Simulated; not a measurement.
TiSi: density of states with PBEsol

TiSi:

```
Ti Si
1.0
     3.79895    0.00000    0.00000
     0.00000    1.80670    2.13948
     0.00000   -1.80670    2.13948
Ti Si
1 1
Direct
  0.00000 0.04484 0.04484
  0.50000 0.55666 0.55666
```

The cell comes from a database or a generator and needn't be the stable form of this composition.

```yaml
Program: an electronic-structure code
Task: density of states
Functional: PBEsol
Potentials_or_basis: all-electron LAPW, scalar-relativistic
Cutoff: 237 eV (chosen from the basis error)
Basis_error_allowed: 0.001 eV/atom
k_mesh: 7 × 10 × 10
Occupations: fermi-dirac, width 0.05 eV
Spin: no spin polarisation
```

```json
{
 "Pressure": "-4.5 GPa",
 "Largest force": "0.042 eV/Å",
 "Band gap on the k mesh": "none (metal or under the smearing width)"
}
```

Forces on the atoms (eV/Å):
```
Ti   0.000  0.000  0.042
Si   0.000  0.000 -0.042
```

Stress tensor (GPa, compression positive):
```
-3.81  0.00  0.00
 0.00 -4.22  0.00
 0.00  0.00 -5.40
```

Levels at points of the mesh, in eV from the Fermi level:
| k point | band 10 | band 11 | band 12 | band 13 | band 14 | band 15 |
| --- | --- | --- | --- | --- | --- | --- |
| (0.00, 0.00, 0.00) | -2.34 | -1.55 | -1.02 | 1.68 | 2.39 | 2.86 |
| (0.00, 0.00, -0.50) | -6.23 | -2.76 | -0.82 | 1.75 | 2.34 | 4.29 |
| (0.00, -0.50, -0.50) | -3.75 | -1.30 | -1.24 | -0.81 | -0.21 | 2.97 |

States per cell in windows of 0.5 eV (zero at the Fermi level; states under -8 eV left out):
```csv
from (eV),total
-8.0,0.29
-7.5,0.19
-7.0,0.14
-6.5,0.11
-6.0,0.14
-5.5,0.18
-5.0,0.27
-4.5,0.54
-4.0,0.49
-3.5,0.54
-3.0,0.90
-2.5,0.43
-2.0,0.33
-1.5,0.58
-1.0,1.06
-0.5,0.60
0.0,0.58
0.5,0.79
1.0,0.94
1.5,1.44
2.0,1.00
2.5,0.89
3.0,0.74
3.5,1.02
4.0,0.34
4.5,0.16
5.0,0.07
5.5,0.03
```

Wall time 43 s on 1 thread of Intel(R) Xeon(R) Processor @ 2.50GHz (Skylake/Cascade Lake), on a shared host, peak memory 0.36 GiB.
